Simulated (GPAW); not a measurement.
The system is AlN.

```xyz
4
Lattice="3.1130 0.0000 0.0000 -1.5565 2.6959 0.0000 0.0000 0.0000 4.9810" Properties=species:S:1:pos:R:3 pbc="T T T"
Al    1.5565    0.8986    2.4905
Al    0.0000    1.7973    0.0000
N     1.5565    0.8986    4.3833
N     0.0000    1.7973    1.8928
```

* Program: GPAW 26.7.0
* Task: relaxation of cell and atoms
* Functional: BP86
* Potentials or basis: PAW data sets generated in the run's folder for this functional
* Cutoff: 800 eV
* Basis: pw
* k mesh: 7 × 7 × 4
* Occupations: fermi-dirac, width 0.05 eV
* Spin: no spin polarisation

At the start: pressure 4.8 GPa; volume 10.45 Å³/atom.

Q: How do energy, volume and symmetry change on relaxing?

A: Over 6 steps the energy falls by 5.0 meV/atom and the volume is 10.70 Å³/atom (+2.4 %); space group P6_3mc (No. 186, to 0.05 Å).

The path:
| step | energy change (eV) | largest force (eV/Å) | pressure (GPa) | volume (Å³) |
| --- | --- | --- | --- | --- |
| 1 | 0.0000 | 0.1296 | 4.84 | 41.80 |
| 2 | -0.0054 | 0.0721 | 4.10 | 41.94 |
| 3 | -0.0180 | 0.0887 | 1.02 | 42.58 |
| 4 | -0.0191 | 0.0757 | 0.46 | 42.70 |
| 5 | -0.0201 | 0.0246 | -0.07 | 42.81 |
| 6 | -0.0201 | 0.0052 | -0.05 | 42.81 |

Final structure:
```cif
data_structure
_symmetry_space_group_name_H-M 'P 1'
_symmetry_Int_Tables_number 1
_cell_length_a 3.1363
_cell_length_b 3.1363
_cell_length_c 5.0255
_cell_angle_alpha 90.000
_cell_angle_beta 90.000
_cell_angle_gamma 120.000
_cell_volume 42.81
loop_
_atom_site_label
_atom_site_type_symbol
_atom_site_fract_x
_atom_site_fract_y
_atom_site_fract_z
_atom_site_occupancy
Al1 Al 0.66667 0.33333 0.49920 1
Al2 Al 0.33333 0.66667 0.99920 1
N1 N 0.66667 0.33333 0.88081 1
N2 N 0.33333 0.66667 0.38080 1
```

Caveat: the real-space grid changes only in steps as the cell moves.

Run time: the BP86 cell relaxation behind this (4 atoms in its input) took 53 s on one thread of AMD EPYC 9R45 (Zen 5). The host was shared, so the time is rough.
